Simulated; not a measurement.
Runs of the program on CsI. Symmetry: Fm-3m, No. 225, cubic system. Conventional cell: a = 7.810 Å, b = 7.810 Å, c = 7.810 Å, α = 90.00°, β = 90.00°, γ = 90.00°. Cs (site symmetry m-3m) has 6 I at 3.91 Å as nearest neighbours. I (site symmetry m-3m) has 6 Cs at 3.91 Å as nearest neighbours. The cell comes from a database or a generator and needn't be the stable form of this composition.

| task | level | potentials or basis | spin | cell | k mesh | cutoff (eV) | smearing | driver | eos | points for each segment of the path | other keys | gap on the mesh (eV) | pressure (GPa) | moment (μB) |
| --- | --- | --- | --- | --- | --- | --- | --- | --- | --- | --- | --- | --- | --- | --- |
| electron localisation function | HSE03 | SPMS NC | off | as given | 4 × 4 × 4 | 408 | fermi-dirac 0.01 eV | chain | - | - | kpoints.mp_grid.grid = 4 × 4 × 4 | (a) | 0.1 | - |
| band structure | PBE | built-in PAW | SOC, no magnetisation | cell strained at random at fixed volume | 5 × 5 × 5 | 420 | gaussian 0.025 eV | chain | - | 14 | - | 3.59 | 0.2 | - |
| ladder of functionals | LDA | built-in PAW | non-collinear, ferromagnetic start | as given | 6 × 6 × 6 | 420 | tetrahedron | - | - | - | - | 3.54 | -1.3 | 0.00 |
| ladder of functionals | LDA | built-in PAW | non-collinear, ferromagnetic start | as given | 6 × 6 × 6 | 420 | tetrahedron | chain | - | - | - | 3.54 | -1.3 | 0.00 |

Q: Estimate the missing entries.

A: (a) 4.63.

Caveats: spin-orbit coupling is left out, which moves the levels of the heavy elements (some runs); with tetrahedron occupations forces and stress needn't match the slope of the energy (some runs); the starting moments weren't kept (some runs); the potentials were made for another functional, which shifts forces and pressure (some runs); the thresholds are loose for stress (some runs); the PAW data sets come from PBE, with cores solved anew for the run's functional, which leaves a small shift of forces and pressure (some runs).

A k mesh can miss the band edges, and rows without SOC leave out spin-orbit coupling on Cs, I.

The runs don't all hold the same shells in valence.

Cost: 4 timed runs behind this (inputs of 2 atoms) took 5.8 to 40 s of wall time each, on 2 threads of Arm Neoverse V2. Of these: PBE band structure with spin-orbit coupling, 40 s. The hosts were shared, and the program was a development build.
